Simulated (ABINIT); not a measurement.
The system is Al2O3.

```
Al O
1.0
     1.50084    0.86651    5.76671
    -1.50084    0.86651    5.76671
     0.00000   -1.73302    5.76671
Al O
2 3
Cartesian
  0.0000 0.0000 5.3066
  0.0000 0.0000 13.9623
  0.0000 0.0000 3.3475
  0.0000 0.0000 7.2293
  0.0000 0.0000 16.8128
```

Measurements of this composition are mostly on another form, of space group No. 167.

| Property | Result |
| --- | --- |
| Program | ABINIT 10.8.3 (patched build) |
| Task | relaxation of cell and atoms |
| Functional | PBEsol |
| Potentials or basis | JTH PAW PBE v2.0 |
| Cutoff | 626 eV |
| k mesh | 7 × 7 × 7 |
| Occupations | fermi-dirac, width 0.05 eV |
| Spin | no spin polarisation |

At the start: pressure 3.9 GPa; volume 9.00 Å³/atom.

**Question.** Where does the relaxation end?

**Answer.** Over 8 steps the energy falls by 2.1 meV/atom and the volume is 9.15 Å³/atom (+1.6 %); space group R3m (No. 160, to 0.05 Å).

Step by step:
| step | energy change (eV) | largest force (eV/Å) | pressure (GPa) | volume (Å³) |
| --- | --- | --- | --- | --- |
| 1 | 0.0000 | 0.0732 | 3.95 | 45.00 |
| 2 | -0.0094 | 0.0147 | 1.03 | 45.54 |
| 3 | -0.0103 | 0.0241 | -0.02 | 45.75 |
| 4 | -0.0103 | 0.0199 | -0.06 | 45.75 |
| 5 | -0.0103 | 0.0076 | -0.02 | 45.74 |
| 6 | -0.0103 | 0.0052 | 0.00 | 45.73 |
| 7 | -0.0103 | 0.0026 | 0.01 | 45.73 |
| 8 | -0.0103 | 0.0026 | 0.01 | 45.73 |

Final structure:
```
Al O
1.0
     1.51180    0.87284    5.77637
    -1.51180    0.87284    5.77637
     0.00000   -1.74568    5.77637
Al O
2 3
Cartesian
  0.0000 0.0000 5.3144
  0.0000 0.0000 13.9858
  0.0000 0.0000 3.3535
  0.0000 0.0000 7.2427
  0.0000 0.0000 16.8402
```

Caveat: the PAW data sets were made with another functional, which shifts forces and pressure a little; the atomic spheres overlap.

The PBEsol cell relaxation behind this (5 atoms in its input) needed 19 min on one thread of Arm Neoverse V1. Command: `abinit run.abi > log 2>&1`. The host was shared, so the time is rough.
